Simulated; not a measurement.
## EuAl2Ge2: what a change of element does

All numbers are results of r²SCAN, scalar-relativistic (spin polarisation where moments were expected) in a plane-wave PAW code at 500 eV, Gaussian smearing of 0.05 eV, not measurements.

EuAl2Ge2 was relaxed to zero pressure in the COD cell structure.

It takes space group P-3m1 (No. 164, trigonal). Conventional cell: a = 4.218 Å, b = 4.218 Å, c = 7.177 Å, α = 90.00°, β = 90.00°, γ = 120.00°. Eu (site symmetry -3m) has 6 Ge at 3.09 Å as nearest neighbours. Al (site symmetry 3m) is surrounded by 4 Ge at 2.55 to 2.61 Å. Ge (site symmetry 3m) has 4 Al at 2.55 to 2.61 Å as nearest neighbours. Neighbours are those within 15 % of a site's shortest distance, so a longer bond may be listed from one end only.

Results for EuAl2Ge2: a (Å) 4.218, c (Å) 7.177, V (Å³/atom) 22.11, shortest unlike bond (Å) 2.55, gap (eV) metal, largest moment (μB) 6.79, moments parallel, B0 (GPa) 62, E_f (eV/atom) -0.53.

**Question.** All Eu is replaced by La and the cell relaxed again in the same space group. What comes out?

**Answer.** LaAl2Ge2: a (Å) 4.277, c (Å) 7.086, V (Å³/atom) 22.45, shortest unlike bond (Å) 2.55, gap (eV) metal, largest moment (μB) 0.00, moments none (spin off), B0 (GPa) 75, E_f (eV/atom) -0.55.

The volume changes by +1.5 %, or +0.5 % in mean length, and the shortest unlike bond by 0.00 Å. The bulk modulus goes from 62.2 to 75.3 GPa.

The magnetic order is the one that the runs kept or chose among a few; it needn't be the lowest. Without a U the 4f levels of Eu lie too near the Fermi level, which narrows or closes gaps and makes cells with divalent Eu too short. Spin–orbit coupling is left out, which matters for the heaviest elements here. The PAW datasets are PBE ones. E_f is the formation energy from the elements run alike, at 0 K, without zero-point energy; it is good to about 0.01 eV/atom as a calculation, less where an element has an open f shell.

All runs used the PAW datasets of the set soft_2.

Time and hardware: 12 of the runs behind this (inputs of 5 atoms) took 14 to 67 s of wall time each (median 46 s), on 4 threads of Arm Neoverse V1. For example: r2SCAN single point, 35 s; r2SCAN fixed-volume relaxation (10 runs), 14 to 67 s each. Launch command of the longest: `dft run input.yaml --threads 4 --pin off --max-ram 7168MiB --backend cpu --events-out ev --progress --plain --runs-dir out`. This isn't a like-for-like benchmark. The hosts were shared, and the program was a development build.
